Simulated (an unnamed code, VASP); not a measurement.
GaSb in VASP and in the unnamed code

File POSCAR:

```
GaSb
1.0
    0.0000000000      3.0590000000      3.0590000000
    3.0590000000      0.0000000000      3.0590000000
    3.0590000000      3.0590000000      0.0000000000
Ga Sb
1 1
Direct
    0.0000000000      0.0000000000      0.0000000000
    0.7500000000      0.7500000000      0.7500000000
```

INCAR.step1

```
PREC = Accurate
ENCUT = 600
ISMEAR = 0
SIGMA = 0.02
LREAL = F
LASPH = T
NELM = 100
GGA = PE
ALGO = Normal
EDIFF = 1E-4
LWAVE = T
LCHARG = F
```

The input INCAR.step2:

```
PREC = Accurate
ENCUT = 600
EDIFF = 1E-7
ISMEAR = 0
SIGMA = 0.02
LREAL = F
LASPH = T
NELM = 100
ALGO = Normal
ISIF = 3
LWAVE = F
LCHARG = F
METAGGA = R2SCAN
LMIXTAU = T
IBRION = 2
NSW = 100
EDIFFG = -0.005
ISTART = 1
```

KPOINTS

```
Automatic mesh
0
Gamma
  10 10 10
```

Input for the unnamed code:

```yaml
crystal:
  lattice:
    - [0.0, 3.059, 3.059]
    - [3.059, 0.0, 3.059]
    - [3.059, 3.059, 0.0]
  atoms:
    - { symbol: Ga, position: [0.0, 0.0, 0.0] }
    - { symbol: Sb, position: [0.75, 0.75, 0.75] }
basis:
  ecutwfc: 500
kpoints:
  mp_grid: { grid: [10, 10, 10] }
hamiltonian:
  xc: r2scan
scf:
  occupations: { method: gaussian, width: 0.02 }
output:
  forces: true
  stress: true
  eigenvalues: true
relax:
  adjacent_minimum: "off"
  f_tol: 0.005
  max_steps: 80
  cell: { stress_tol: 0.05 }
```

Alike in both runs: task relaxation of cell and atoms; functional r2SCAN; k mesh 10 × 10 × 10; occupations gaussian, width 0.02 eV; no spin polarisation.

|  | VASP | unnamed code |
| --- | --- | --- |
| version | VASP 6.6.1 | unnamed code |
| potentials or method | VASP PAW PBE potentials, release 64 (Ga_d, Sb) | scalar-relativistic, plane waves, PAW |
| plane-wave cutoff (eV) | 600 | 500 |
| valence electrons in the cell | 18 | 28 |

```tsv
	VASP	unnamed code	unnamed code less VASP
gap on the k mesh at the Fermi level, each at its own relaxed structure (eV)	0.39	0.41	+0.021
relaxed volume (Å³/atom)	28.84	28.83	-0.019
relaxed cell length with the largest relative difference (Å)	4.337	4.336	-0.0009
```

The two sets of potentials don't hold the same shells in valence.

Caveats: the PAW data sets were made with another functional, which shifts forces and pressure a little (VASP); spin-orbit coupling is left out, which moves the levels of the heavy elements. A k mesh can miss the band edges. r2SCAN opens gaps a little over a GGA but as a rule still falls short of measured ones.
